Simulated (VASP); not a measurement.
Crystal: SrFeO3.

```
CELL_PARAMETERS angstrom
3.82881 0.00000 0.00000
0.00000 3.82881 0.00000
0.00000 0.00000 3.82881
ATOMIC_POSITIONS crystal
Sr 0.00000 0.00000 0.00000
Fe 0.50000 0.50000 0.50000
O 0.50000 0.50000 0.00000
O 0.50000 0.00000 0.50000
O 0.00000 0.50000 0.50000
```

The cell is a database's computed one.

- Program: VASP 6.6.1
- Task: relaxation of cell and atoms
- Functional: MS2
- Potentials or basis: VASP PAW PBE potentials, release 64 (Sr_sv, Fe, O)
- Cutoff: 600 eV
- k mesh: 7 × 7 × 7
- Occupations: gaussian, width 0.05 eV
- Spin: collinear spin, ferromagnetic start
- Starting moments: [0.0, 3.0, 0.0, 0.0, 0.0] μB

At the start: pressure -3.6 GPa; volume 11.23 Å³/atom.

Problem. How do energy, volume and symmetry change on relaxing?

Solution. Over 5 steps the energy falls by 2.8 meV/atom and the volume is 10.99 Å³/atom (-2.1 %); space group Pm-3m (No. 221, to 0.05 Å); moment 3.22 μB per cell.

The path:
```
step  energy change (eV)  largest force (eV/Å)  pressure (GPa)  volume (Å³)
   1              0.0000                0.0000           -3.64        56.13
   2             -0.0058                0.0000            1.53        54.09
   3             -0.0138                0.0000           -0.30        55.05
   4             -0.0138                0.0000            0.22        54.89
   5             -0.0139                0.0000            0.00        54.96
```

Final structure:
```
CELL_PARAMETERS angstrom
3.80193 0.00000 0.00000
0.00000 3.80193 0.00000
0.00000 0.00000 3.80193
ATOMIC_POSITIONS crystal
Sr 0.00000 0.00000 0.00000
Fe 0.50000 0.50000 0.50000
O 0.50000 0.50000 0.00000
O 0.50000 0.00000 0.50000
O 0.00000 0.50000 0.50000
```

Caveat: the PAW data sets were made with another functional, which shifts forces and pressure a little; a cell with one magnetic atom can't hold antiferromagnetic order, which such compounds often take.

Cost: the MS2 cell relaxation behind this (5 atoms in its input) took 8.4 min (wall time) on one MPI rank of Intel Xeon 6975P-C (Granite Rapids). Launch command: `mpirun -np 1 vasp_std > vasp.out`. The host was shared with other jobs, which can slow a run.
